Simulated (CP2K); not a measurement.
# AlAs under changes of volume

One of the cells (22.675 Å³/atom); the others are scaled copies at fixed shape and fractional positions:

```xyz
2
Lattice="4.0028 0.0000 0.0000 2.0014 3.4665 0.0000 2.0014 1.1555 3.2683" Properties=species:S:1:pos:R:3 pbc="T T T"
As    6.0042    3.4665    2.4512
Al    0.0000    0.0000    0.0000
```

```yaml
Program: CP2K 2026.2
Functional: r2SCAN
Dispersion: rVV10
Potentials_or_basis: POTENTIAL_UZH As GTH-SCAN-q5, Al GTH-SCAN-q3; TZVP-MOLOPT-SCAN-GTH basis
Density_cutoff: 9184 eV
k_mesh: 8 × 8 × 8
Occupations: fermi-dirac, width 0.0259 eV
Spin: no spin polarisation
```

| volume (Å³/atom) | energy over the lowest point (meV/atom) | pressure (GPa) | gap on the mesh (eV) |
| --- | --- | --- | --- |
| 21.314 | 16.46 | 4.7 | 1.68 |
| 21.768 | 6.02 | 2.8 | 1.71 |
| 22.221 | 0.70 | 1.0 | 1.74 |
| 22.675 | 0.00 | -0.5 | 1.77 |
| 23.128 | 3.47 | -1.9 | 1.80 |
| 23.582 | ? | ? | ? |
| 24.035 | 21.28 | -4.3 | 1.85 |

Task: What does the run at 23.582 Å³/atom give?

Result: Energy over the lowest point 10.69 meV/atom; pressure -3.2 GPa; gap on the mesh 1.83 eV.

Worked out: A Birch-Murnaghan fit of order 3 (a polynomial in V^(-2/3)) to the other rows has its minimum at 22.52 Å³/atom with B0 = V·E''(V) = 76 GPa and B' = 4.1. It gives 10.69 meV/atom at 23.582 Å³/atom, against the run's 10.69, and -dE/dV = -3.2 GPa, against -3.2. A straight line through the other rows of the gap, of slope 1.43 eV per unit of ln V, gives 1.83 eV, against the run's 1.83.

Energies are extrapolated to zero smearing.

Caveats: the basis of atomic orbitals isn't converged, which shifts pressures, moduli and gaps.

A mesh can miss the band edges. Spin-orbit coupling on As is left out.

Timing: 7 timed runs behind this (inputs of 2 atoms) needed 24 to 34 s of wall time each (median 26 s), on 2 threads of Intel Xeon Platinum 8559C (Emerald Rapids). Launch command: `OMP_NUM_THREADS=2 cp2k.psmp -i alas_eos.inp -o alas_eos.out`. The hosts were shared with other jobs, which can slow a run.
